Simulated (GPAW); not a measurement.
# Sn2Pt (Fm-3m) in GPAW: convergence with k mesh, part 2 of 2

GPAW 26.7.0. Earlier steps stand in the parts before.

## 8. With k mesh 8 × 8 × 8

File run.py:

```python
import json
import numpy as np
import spglib
from ase import Atoms
from ase.dft.bandgap import bandgap
from ase.io import read, write
from ase.units import GPa
from gpaw import GPAW, PW

atoms = read('Sn2Pt.cif')
cell, positions, numbers = spglib.find_primitive(
    (atoms.cell[:], atoms.get_scaled_positions(), atoms.numbers), symprec=1e-4)
atoms = Atoms(numbers, cell=cell, scaled_positions=positions, pbc=True)

calc = GPAW(mode=PW(450),
            xc='LDA',
            kpts={'size': (8, 8, 8), 'gamma': True},
            occupations={'name': 'fermi-dirac', 'width': 0.05},
            setups={'Pt': '10'},
            nbands=-14,
            convergence={'density': 1e-05, 'energy': 1e-05},
            maxiter=150,
            txt='gpaw.txt')
atoms.calc = calc
energy = atoms.get_potential_energy()
forces = atoms.get_forces()
stress = atoms.get_stress()
calc.write('gs.gpw')
write('result.traj', atoms)
print(f'Energy: {energy:.6f} eV')
print('Forces (eV/A):')
print(forces.round(4))
print('Stress (GPa):', (stress / GPa).round(3))
print('Fermi level:', round(calc.get_fermi_level(), 4), 'eV')
print(f'Gap: {bandgap(calc)[0]:.4f} eV, direct: {bandgap(calc, direct=True)[0]:.4f} eV')

size = (12, 12, 12)
dense = calc.fixed_density(kpts={'size': size, 'gamma': True}, update_fermi_level=True,
                           convergence={'bands': 'CBM+2.0', 'eigenstates': 1e-7}, txt='dense.txt')
ef = dense.get_fermi_level()
index = np.round(dense.get_bz_k_points() * size).astype(int) % size
recip = 2 * np.pi * atoms.cell.reciprocal()
sheets = []
for s, e_kn in enumerate(dense.eigenvalues()):
    for n in range(e_kn.shape[1] - 2):
        if e_kn[:, n].min() < ef < e_kn[:, n].max():
            e = np.empty(size)
            e[tuple(index.T)] = e_kn[dense.get_bz_to_ibz_map(), n] - ef
            de = np.array([(np.roll(e, -1, c) - np.roll(e, 1, c)) * size[c] / 2 for c in range(3)])
            v = np.linalg.norm(np.einsum('vc,cxyz->vxyz', np.linalg.inv(recip), de), axis=0)
            w = np.exp(-(e / 0.1)**2) / (0.1 * np.pi**0.5)
            sheets.append({'spin': s, 'band': n, 'filled': (e < 0).mean(), 'dos': w.mean(), 'bottom': e.min(), 'top': e.max(),
                           'velocity': (w * v).sum() / w.sum() * 1.519267e5, 'slice': e[:, :, 0].round(3).tolist()})
            print(f'spin {s} band {n}: filled share {sheets[-1]["filled"]:.3f}, from {e.min():.3f} to {e.max():.3f} eV,',
                  f'{w.mean():.3f} states/eV, mean velocity {sheets[-1]["velocity"]:.3e} m/s')
print('Fermi level on the dense mesh:', round(ef, 4), 'eV,', len(sheets), 'sheets')
json.dump({'ef': ef, 'sheets': sheets}, open('fermi.json', 'w'))
```

Sn2Pt.cif is that of step 7.

Potentials or basis: the program's PAW data sets (release 1.2.1) made for this functional, other valence, pw.

On the command line:

```
$ OMP_NUM_THREADS=1 python run.py
```

gpaw.txt:

```text
__  _  _
 | _ |_)|_||  |
 |__||  | ||/\| - 26.7.0

Input parameters:
  mode=PW(ecut=450.00000000000006),
  convergence={'density': 1e-05, 'energy': 1e-05},
  kpts=MonkhorstPack(size=(8, 8, 8), gamma=True),
  maxiter=150,
  nbands=-14,
  occupations=Occupations(name='fermi-dirac', width=0.05),
  setups={'Pt': '10'},
  xc=XC(name='LDA')

Diagonalizing LCAO Hamiltonian
Converting LCAO to pw mode

                      Sn

            Sn

       Pt

Atoms  # Å, Bohr magnetons
|   | symbol |        x |        y |        z |    initial magnetic moments |
|---|--------|----------|----------|----------|-----------------------------|
| 0 |     Pt | 0.000000 | 0.000000 | 0.000000 | ( 0.0000,  0.0000,  0.0000) |
| 1 |     Sn | 4.818750 | 4.818750 | 4.818750 | ( 0.0000,  0.0000,  0.0000) |
| 2 |     Sn | 1.606250 | 1.606250 | 1.606250 | ( 0.0000,  0.0000,  0.0000) |

Unit cell  # Å
| periodic |        x |        y |        z |  lengths |    angles |
|----------|----------|----------|----------|----------|-----------|
|      yes | 0.000000 | 3.212500 | 3.212500 | 4.543161 | 60.000000 |
|      yes | 3.212500 | 0.000000 | 3.212500 | 4.543161 | 60.000000 |
|      yes | 3.212500 | 3.212500 | 0.000000 | 4.543161 | 60.000000 |

Number of symmetries: 48
Symmetry operations  # r_c * U_cc + t_c -> r_c
|    | kind |            matrix            |
|----|------|------------------------------|
|  0 |  σ   |  1, 0, 0,  1, 0,-1,  1,-1, 0 |
|  1 |  C2  |  1, 0, 0,  1,-1, 0,  1, 0,-1 |
|  2 |  E   |  1, 0, 0,  0, 1, 0,  0, 0, 1 |
|  3 |  σ   |  1, 0, 0,  0, 0, 1,  0, 1, 0 |
|  4 |  C4  |  1, 0,-1,  1, 0, 0,  1,-1, 0 |
|  5 |  S6  |  1, 0,-1,  1,-1, 0,  1, 0, 0 |
|  6 |  σ   |  1, 0,-1,  0, 1,-1,  0, 0,-1 |
|  7 |  C3  |  1, 0,-1,  0, 0,-1,  0, 1,-1 |
|  8 |  S6  |  1,-1, 0,  1, 0, 0,  1, 0,-1 |
|  9 |  C4  |  1,-1, 0,  1, 0,-1,  1, 0, 0 |
| 10 |  C3  |  1,-1, 0,  0,-1, 1,  0,-1, 0 |
| 11 |  σ   |  1,-1, 0,  0,-1, 0,  0,-1, 1 |
| 12 |  σ   |  0, 1, 0,  1, 0, 0,  0, 0, 1 |
| 13 |  C4  |  0, 1, 0,  0, 1,-1, -1, 1, 0 |
| 14 |  C3  |  0, 1, 0,  0, 0, 1,  1, 0, 0 |
| 15 |  S6  |  0, 1, 0, -1, 1, 0,  0, 1,-1 |
| 16 |  C2  |  0, 1,-1,  1, 0,-1,  0, 0,-1 |
| 17 |  σ   |  0, 1,-1,  0, 1, 0, -1, 1, 0 |
| 18 |  S4  |  0, 1,-1,  0, 0,-1,  1, 0,-1 |
| 19 |  C4  |  0, 1,-1, -1, 1, 0,  0, 1, 0 |
| 20 |  C3  |  0, 0, 1,  1, 0, 0,  0, 1, 0 |
| 21 |  σ   |  0, 0, 1,  0, 1, 0,  1, 0, 0 |
| 22 |  S6  |  0, 0, 1,  0,-1, 1, -1, 0, 1 |
| 23 |  C4  |  0, 0, 1, -1, 0, 1,  0,-1, 1 |
| 24 |  S4  |  0, 0,-1,  1, 0,-1,  0, 1,-1 |
| 25 |  C3  |  0, 0,-1,  0, 1,-1,  1, 0,-1 |
| 26 |  C2  |  0, 0,-1,  0,-1, 0, -1, 0, 0 |
| 27 |  S6  |  0, 0,-1, -1, 0, 0,  0,-1, 0 |
| 28 |  S4  |  0,-1, 1,  1,-1, 0,  0,-1, 0 |
| 29 |  C4  |  0,-1, 1,  0, 0, 1, -1, 0, 1 |
| 30 |  C2  |  0,-1, 1,  0,-1, 0,  1,-1, 0 |
| 31 |  σ   |  0,-1, 1, -1, 0, 1,  0, 0, 1 |
| 32 |  C3  |  0,-1, 0,  1,-1, 0,  0,-1, 1 |
| 33 |  S6  |  0,-1, 0,  0, 0,-1, -1, 0, 0 |
| 34 |  S4  |  0,-1, 0,  0,-1, 1,  1,-1, 0 |
| 35 |  C2  |  0,-1, 0, -1, 0, 0,  0, 0,-1 |
| 36 |  C2  | -1, 1, 0,  0, 1, 0,  0, 1,-1 |
| 37 |  S6  | -1, 1, 0,  0, 1,-1,  0, 1, 0 |
| 38 |  S4  | -1, 1, 0, -1, 0, 1, -1, 0, 0 |
| 39 |  C3  | -1, 1, 0, -1, 0, 0, -1, 0, 1 |
| 40 |  S6  | -1, 0, 1,  0, 0, 1,  0,-1, 1 |
| 41 |  C2  | -1, 0, 1,  0,-1, 1,  0, 0, 1 |
| 42 |  C3  | -1, 0, 1, -1, 1, 0, -1, 0, 0 |
| 43 |  S4  | -1, 0, 1, -1, 0, 0, -1, 1, 0 |
| 44 |  C2  | -1, 0, 0,  0, 0,-1,  0,-1, 0 |
| 45 |  i   | -1, 0, 0,  0,-1, 0,  0, 0,-1 |
| 46 |  σ   | -1, 0, 0, -1, 1, 0, -1, 0, 1 |
| 47 |  C2  | -1, 0, 0, -1, 0, 1, -1, 1, 0 |

BZ-sampling:
  Number of BZ points: 512
  Number of IBZ points: 29

  Monkhorst-Pack size: [8, 8, 8]
  Monkhorst-Pack shift: [0.0625, 0.0625, 0.0625]

K-points  # in reciprocal-cell coordinates
|     |                                coordinates |     weight |
|-----|--------------------------------------------|------------|
|   0 | (  0.00000000,   0.00000000,   0.00000000) | 0.00195312 |
|   1 | (  0.12500000,   0.12500000,   0.00000000) | 0.01171875 |
|   2 | (  0.12500000,   0.12500000,   0.12500000) | 0.01562500 |
|   3 | (  0.25000000,   0.12500000,   0.12500000) | 0.02343750 |
|   4 | (  0.25000000,   0.25000000,   0.00000000) | 0.01171875 |
|   5 | (  0.25000000,   0.25000000,   0.12500000) | 0.04687500 |
|   6 | (  0.25000000,   0.25000000,   0.25000000) | 0.01562500 |
|   7 | (  0.37500000,   0.25000000,  -0.37500000) | 0.04687500 |
|   8 | (  0.37500000,   0.25000000,   0.12500000) | 0.04687500 |
|   9 | (  0.37500000,   0.25000000,   0.25000000) | 0.04687500 |
| ... |                                            |            |
|  28 | (  0.50000000,   0.50000000,   0.50000000) | 0.00781250 |

Plane wave coefficients: 1459
Cutoff: 450.00000000000006 eV

Spin-components: 1 (collinear spins)
Bands:           33
Projectors:      18
Spin-degeneracy: 2
Datatype:        complex128

Parallelization:
  kpt:    1
  domain: 1
  band:   1

Density:
  Valence electrons: 38.0
  Components: 1
  Grid points: [24 24 24]
  Charge: 0.0  # |e|

Potential:
  Grid points: [24 24 24]

species:
  Pt:
    name:    Platinum
    Z:       78.0
    valence: 10
    core:    68
    charge:  0.0  # [|e|]
    compensation charges:
      type: gauss
      rc: 0.38  # [Å]
      lmax: 2
    cutoffs:
      filter: 2.51  # [Å]
      core: 2.91  # [Å]
    projectors
    | kind |    occ | energy [eV] | rcut [Å] |
    |------|--------|-------------|----------|
    |   6s |  1.000 |      -5.930 |    1.323 |
    |   6p |  0.000 |      -0.962 |    1.429 |
    |   5d |  9.000 |      -6.387 |    1.217 |
    |    s |        |      21.281 |    1.323 |
    |    p |        |      26.249 |    1.429 |
    |    d |        |      20.825 |    1.217 |

    Using partial waves for Pt as LCAO basis

  Sn:
    name:    Tin
    Z:       50.0
    valence: 14
    core:    36
    charge:  0.0  # [|e|]
    compensation charges:
      type: gauss
      rc: 0.38  # [Å]
      lmax: 2
    cutoffs:
      filter: 2.23  # [Å]
      core: 2.35  # [Å]
    projectors
    | kind |    occ | energy [eV] | rcut [Å] |
    |------|--------|-------------|----------|
    |   5s |  2.000 |     -10.799 |    1.201 |
    |   5p |  2.000 |      -3.869 |    1.270 |
    |   4d | 10.000 |     -25.910 |    1.185 |
    |    s |        |      16.413 |    1.201 |
    |    p |        |      23.342 |    1.270 |
    |    d |        |       1.302 |    1.185 |

    Using partial waves for Sn as LCAO basis

Reference energy: -835827.922495  # eV

eigensolver:
  PPCG
  Converge bands: occupied
  niter=2

density mixing:
  MSR1-Mixer
  Pratt-step length: 0.05
  Maximum mixing coefficient: 0.75
  Old densities: 10
  SVD Regularization: 0.005
  Good broyden scale: 1.0
  Trust region scale: 1.0
  Backstep threshold: 4.0
  History deletion threshold: 6.0
  Fourier metric: weight=20.0, sigma=0.015

occupation numbers:
  Fermi-Dirac:
    width: 0.0500  # eV

poisson solver:
  ecut: 3600.0000000000005  # eV

xc functional:
  name: None

convergence criteria:
- Maximum integral of absolute [dens]ity change: 1e-05 electrons / valence electron
- Maximum [total energy] change in last 3 cyles: 1e-05 eV / valence electron
- Maximum integral of absolute [eigenst]ate change: 4e-08 eV^2 / valence electron
maximum number of iterations: 150

SCF iterations
|iter     | |      energy | eigst |  dens |
|---------|-|-------------|-------|-------|
|iter:   1| |  -18.861116 | +0.21 |       |
|iter:   2| |  -18.749028 | -2.12 | -1.24 |
|iter:   3| |  -18.322345 | -2.14 | -1.28 |
|iter:   4| |  -18.280645 | -3.03 | -1.73 |
|iter:   5| |  -18.278352 | -3.79 | -2.29 |
|iter:   6| |  -18.278180 | -4.56 | -2.74 |
|iter:   7| |  -18.278206c| -5.86 | -3.51 |
|iter:   8| |  -18.278206c| -6.93 | -4.12 |
|iter:   9| |  -18.278206c| -7.39 | -4.45 |
|iter:  10| |  -18.278206c| -7.68c| -5.47c|

Converged in 10 steps
Energy contributions relative to reference atoms: (reference = -835827.922495)

Energy contributions:
  Kinetic:          10.416065
  Coulomb:         -10.796292
  Zero:              0.057637
  External:          0.000000
  Xc:              -17.952310
  Entropy:          -0.006612
  Spinorbit:         0.000000
  ----------------------------
  Free energy:     -18.281512
  Extrapolated:    -18.278206

dipole moment: (-23.708117, -23.708117, -23.708117)  # |e|*Ang

Fermi level: 9.020
Eigenvalues  # (at kpt = [0.000, 0.000, 0.000])
| band index |      eig [eV] | occ [0-2] |
|------------|---------------|-----------|
|          0 |       -12.870 |     2.000 |
|        ... |               |           |
|          9 |       -12.499 |     2.000 |
|         10 |        -2.916 |     2.000 |
|         11 |         3.620 |     2.000 |
|         12 |         3.620 |     2.000 |
|         13 |         3.620 |     2.000 |
|         14 |         5.318 |     2.000 |
[... 8 lines left out ...]
|         23 |        12.997 |     0.000 |
|         24 |        12.997 |     0.000 |
|        ... |               |           |
|         32 |        28.488 |     0.000 |

No gap
No difference between direct/indirect transitions

Forces  # eV/Ang
|       x |       y |       z |
|---------|---------|---------|
| 0.00000 | 0.00000 | 0.00000 |  # Pt   0
| 0.00000 | 0.00000 | 0.00000 |  # Sn   1
| 0.00000 | 0.00000 | 0.00000 |  # Sn   2

Stress tensor  # eV/Ang^3
|        x |        y |        z |
|----------|----------|----------|
| 0.019353 | 0.000000 | 0.000000 |
| 0.000000 | 0.019353 | 0.000000 |
| 0.000000 | 0.000000 | 0.019353 |

# Writing to gs.gpw (mode='')
```

Results:

```
Free energy            : -18.2815 eV
Pressure               : -3.1 GPa
Band gap on the k mesh : none (metal or under the smearing width)
```

## 9. The series at a glance

| k mesh | energy less the tightest run, at zero smearing (meV/atom) | pressure (GPa) | SCF cycles |
| --- | --- | --- | --- |
| 2 × 2 × 2 | 303.31 | -2.58 | 10 |
| 3 × 3 × 3 | 137.83 | -0.26 | 10 |
| 4 × 4 × 4 | 9.21 | -3.12 | 10 |
| 5 × 5 × 5 | 16.05 | -3.47 | 10 |
| 6 × 6 × 6 | 23.35 | -2.75 | 10 |
| 7 × 7 × 7 | 7.99 | -2.87 | 10 |
| 8 × 8 × 8 | 0.00 | -3.10 | 10 |

Not settled before the last step: the energy (to 1 meV/atom), the pressure (to 0.1 GPa). Meshes of other sizes hit other points, so gaps and Fermi surfaces needn't settle smoothly. The tightest run that finished is the yardstick and may itself not be fully converged.

Caveats: the cutoff is short for stress and forces, so pressures can be off by a GPa or more.
